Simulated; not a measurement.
The system is Mn3Si.

```xyz
4
Lattice="0.0000 2.8610 2.8610 2.8610 0.0000 2.8610 2.8610 2.8610 0.0000" Properties=species:S:1:pos:R:3 pbc="T T T"
Mn    4.2915    4.2915    4.2915
Mn    1.4305    1.4305    1.4305
Mn    2.8610    2.8610    2.8610
Si    0.0000    0.0000    0.0000
```

Base run:

| Item | Value |
| --- | --- |
| Program | unnamed code |
| Functional | r2SCAN |
| Potentials or basis | all-electron LAPW, scalar-relativistic |
| Cutoff | 282 eV (chosen from the basis error) |
| Basis error allowed | 0.002 eV/atom |
| k mesh | 8 × 8 × 8 |
| Occupations | fermi-dirac, width 0.05 eV |
| Spin | collinear spin, ferromagnetic start |
| Starting moments | [4.0, 4.0, 4.0, 0.0] μB |

Its results: pressure -4.7 GPa; net moment 1.00 μB per cell; site moments Mn -0.45, -1.99, +3.33; Si +0.08 μB.

**Question.** The run is repeated on the same cell with these changes: functional from r2SCAN to PBEsol. What comes out?

**Answer.** Pressure -15.9 GPa; net moment 1.01 μB per cell; site moments Mn -0.84, +2.63; Si +0.04 μB.

Caveats: the starting moments weren't kept.

Wall times with 4 atoms in the input: PBEsol band structure, 23 s; r2SCAN band structure, 4.4 min. They ran on 4 threads of AMD EPYC 7R13 (Zen 3). The times give a sense of scale, and aren't a controlled comparison. The hosts were shared, and the program was a development build.
